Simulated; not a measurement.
# BaCeO3: a workflow

**What was measured.** A cell as deposited of trigonal BaCeO3 (space group R-3c), temperature not stated, from the Crystallography Open Database (1999), has a, c = 6.262, 15.300 Å and 17.32 Å³/atom.

The computed numbers are results of PBE, scalar-relativistic (no spin polarisation) in a plane-wave PAW code at 420 eV, Γ-centred 6×6×6 mesh, 0.05 eV Gaussian smearing; PAW files: the program's generated set soft_2.

The chain of runs began from a cell as deposited in COD, expanded in volume.

Starting cell, 1 % over the database's volume:

```
CELL_PARAMETERS angstrom
3.14130 1.81363 5.11694
-3.14130 1.81363 5.11694
0.00000 -3.62726 5.11694
ATOMIC_POSITIONS crystal
Ba 0.75000 0.75000 0.75000
Ba 0.25000 0.25000 0.25000
Ce 0.00000 0.00000 0.00000
Ce 0.50000 0.50000 0.50000
O 0.29914 0.20086 0.75000
O 0.20086 0.75000 0.29914
O 0.75000 0.29914 0.20086
O 0.70086 0.79914 0.25000
O 0.79914 0.25000 0.70086
O 0.25000 0.70086 0.79914
```

The runs in order:

```
run  level  k-mesh                    kind  V (Å³/atom)  P (GPa)  E − E(final) (meV/atom)  gap on the mesh (eV)
  1    PBE   6×6×6  cell and atoms relaxed        17.45      0.0                      0.0                  2.21
```

The final structure (symmetry read at 0.01 Å). It takes space group R-3c (No. 167, trigonal). The conventional cell has a = 6.298 Å, b = 6.298 Å, c = 15.239 Å, α = 90.00°, β = 90.00°, γ = 120.00°. Ba (site symmetry 32) is surrounded by 3 O at 2.69 Å. Ce (site symmetry -3) has 6 O at 2.26 Å as nearest neighbours. O (site symmetry 2) has 2 Ce at 2.26 Å as nearest neighbours. (Shells end 15 % past the nearest neighbour.)

```json
{"atom": "Ba", "site": "6a", "symmetry": "32", "x": "0.3333", "y": "0.6667", "z": "0.4167"}
{"atom": "Ce", "site": "6b", "symmetry": "-3.", "x": "0.0000", "y": "0.0000", "z": "0.0000"}
{"atom": "O", "site": "18e", "symmetry": ".2", "x": "0.2391", "y": "0.3333", "z": "0.0833"}
```

At the final geometry the gap, band path included, is 2.21 eV. The equation of state gives B0 = 108 GPa and B0′ = 4.1. The elastic tensor is not positive definite, so the structure is mechanically unstable (smallest eigenvalue -229 GPa). Against the elements' standard states, run alike and uncorrected, the formation energy is -3.16 eV/atom. The runs in the table took roughly 1.7 core-minutes.

**Reading the result.**

Within 0.6 eV of the edges the projected states are 84 % O 2p at the top of the valence band and 96 % Ce 4f at the bottom of the conduction band. The gap runs from the anion's p states to empty Ce levels; semilocal functionals put empty 4f levels too low, so the gap to them is too small.

**Comparison.** The computed cell (6.298, 15.239 Å, 17.45 Å³/atom) differs from the database's by +0.8 % in volume, about +0.3 % in length. The axes miss by +0.6 %, −0.4 %, so errors cancel in the volume. PBE usually overestimates volumes by a few per cent.

Spin–orbit coupling, which matters for such heavy elements, is left out.

Hardware used for the timed run behind this: 4 threads of Intel Xeon Platinum 8259CL (Skylake/Cascade Lake). The host was shared with other jobs. The program was a development build.
